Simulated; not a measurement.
# Ionic part of the dielectric constant of RbCl at 12 GPa, mode by mode

Theory: DFT LDA, scalar-relativistic, plane waves, PAW. Cutoff 420 eV, 6×6×6 k-points (Γ-centred), fixed occupations. No spin polarisation. Phonons by linear response, acoustic sum rule imposed.

It takes space group Pm-3m (No. 221, cubic). Conventional cell: a = 3.491 Å, b = 3.491 Å, c = 3.491 Å, α = 90.00°, β = 90.00°, γ = 90.00°. Rb (site symmetry m-3m) has 8 Cl at 3.02 Å as nearest neighbours. Cl (site symmetry m-3m) is surrounded by 8 Rb at 3.02 Å.

Other phases may be more stable at this pressure.

The primitive cell has V = 42.54 Å³ and ε∞,xx = 3.371. Each polar mode adds Δε = (4.92064×10⁷/V)·S/ν² along x, with S its oscillator strength in e²/amu, ν in cm⁻¹ and V in Å³.

**Question.** From these modes, find each Δε and ε0,xx.
```tsv
ν (cm⁻¹)	S_xx (e²/amu)
208.9	0.062
```

**Answer.**
```
ν (cm⁻¹)    Δε
   208.9  1.64
```

The sum is 1.644, so ε0,xx = 5.01; the run's tensor has 5.01.

**Question.** Where do the longitudinal modes lie for a wave vector along x?

**Answer.** At 255 cm⁻¹. The Lyddane–Sachs–Teller product Π(ν_LO/ν_TO)² = 1.49 matches ε0/ε∞ = 1.49.

This CsCl-type form isn't the usual stable structure of the compound at low pressure.

Timing: the LDA phonon run behind this took 11 s of wall time on one thread (processor not recorded). The program was a development build.
